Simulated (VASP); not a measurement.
Here is a VASP 6.6.1 calculation.

The input run.py:

```python
from ase import Atoms
from ase.calculators.vasp import Vasp
from ase.dft.bandgap import bandgap

atoms = Atoms(
    ['Ti', 'S'],
    cell=[[3.2671707815, 0.0, 0.0], [-1.6335853908, 2.8294528953, 0.0], [0.0, 0.0, 3.21706211]],
    scaled_positions=[[0.6666666667, 0.3333333333, 0.0], [0.0, 0.0, 0.5]],
    pbc=True,
)
calc = Vasp(
    directory='calc',
    xc='lda',
    pp='LDA',
    setups='recommended',
    prec='Accurate',
    encut=520,
    ediff=1e-07,
    ismear=0,
    sigma=0.1,
    lreal=False,
    lasph=True,
    nelm=100,
    algo='Fast',
    isif=2,
    lwave=False,
    lcharg=True,
    lelf=True,
    lvhar=True,
    kpts=[9, 9, 8],
    gamma=True,
    nbands=16,
)
atoms.calc = calc

print('energy (eV):', atoms.get_potential_energy())
print('free energy (eV):', atoms.get_potential_energy(force_consistent=True))
print('forces (eV/A):')
print(atoms.get_forces())
print('stress (eV/A^3, Voigt):', atoms.get_stress())
print('Fermi level (eV):', calc.get_fermi_level())
gap, top, bottom = bandgap(calc)
print('band gap (eV):', gap, 'from (spin, k, band)', top, 'to', bottom)
```

Potentials or basis: VASP PAW LDA potentials, release 64 (Ti_sv, S).

Command:

```console
$ python run.py
```

Q: Predict the pressure.

A: -8.9 GPa.

Q: What does it give for the band gap on the k mesh?

A: None (metal or under the smearing width).

Stress tensor (GPa, compression positive):
```
 -8.34   0.00   0.00
  0.00  -8.34   0.00
  0.00   0.00 -10.08
```

Cost: the LDA single point behind this (2 atoms in its input) took 34 s of wall time on one MPI rank of Intel Xeon Platinum 8259CL (Skylake/Cascade Lake). The host was shared, so the time is rough.
